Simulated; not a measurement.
# BaF$_{2}$: vacancy migration on the F sublattice

All numbers below come from DFT PBE, scalar-relativistic, plane waves, PAW. The runs took a 420 eV cutoff, a Γ-centred 4×4×4 mesh and Gaussian smearing (0.05 eV). No spin polarisation.

The perfect supercell:

```cif
data_structure
_symmetry_space_group_name_H-M 'P 1'
_symmetry_Int_Tables_number 1
_cell_length_a 8.8332
_cell_length_b 8.8332
_cell_length_c 8.8332
_cell_angle_alpha 60.000
_cell_angle_beta 60.000
_cell_angle_gamma 60.000
_cell_volume 487.34
loop_
_atom_site_label
_atom_site_type_symbol
_atom_site_fract_x
_atom_site_fract_y
_atom_site_fract_z
_atom_site_occupancy
Ba1 Ba 0.50000 0.50000 0.00000 1
Ba2 Ba 0.00000 0.50000 0.00000 1
Ba3 Ba 0.50000 0.00000 0.00000 1
Ba4 Ba 0.00000 0.00000 0.00000 1
Ba5 Ba 0.50000 0.50000 0.50000 1
Ba6 Ba 0.00000 0.50000 0.50000 1
Ba7 Ba 0.50000 0.00000 0.50000 1
Ba8 Ba 0.00000 0.00000 0.50000 1
F1 F 0.12500 0.12500 0.12500 1
F2 F 0.62500 0.12500 0.12500 1
F3 F 0.12500 0.62500 0.12500 1
F4 F 0.62500 0.62500 0.12500 1
F5 F 0.12500 0.12500 0.62500 1
F6 F 0.62500 0.12500 0.62500 1
F7 F 0.12500 0.62500 0.62500 1
F8 F 0.62500 0.62500 0.62500 1
F9 F 0.37500 0.37500 0.37500 1
F10 F 0.87500 0.37500 0.37500 1
F11 F 0.37500 0.87500 0.37500 1
F12 F 0.87500 0.87500 0.37500 1
F13 F 0.37500 0.37500 0.87500 1
F14 F 0.87500 0.37500 0.87500 1
F15 F 0.37500 0.87500 0.87500 1
F16 F 0.87500 0.87500 0.87500 1
```

Atom 9 (F) is removed, leaving a vacancy of charge +1 (uniform background), and atom 18 jumps 3.12 Å into it. The vacancy and the half-way point are each relaxed at fixed cell, keeping their symmetry. The supercell is small.

**Question.** How high does the half-way point lie?

**Answer.** 0.36 eV above the relaxed vacancy, with the jumping atom 0.00 Å off the straight line, where the cell's symmetry pins it, so a bent path, which could be lower, wasn't tried. This is the barrier if that point is a first-order saddle, which wasn't checked.

Cost: 2 runs of about 6.2 core-minutes in all, on Intel Xeon 6975P-C (Granite Rapids) (shared hosts).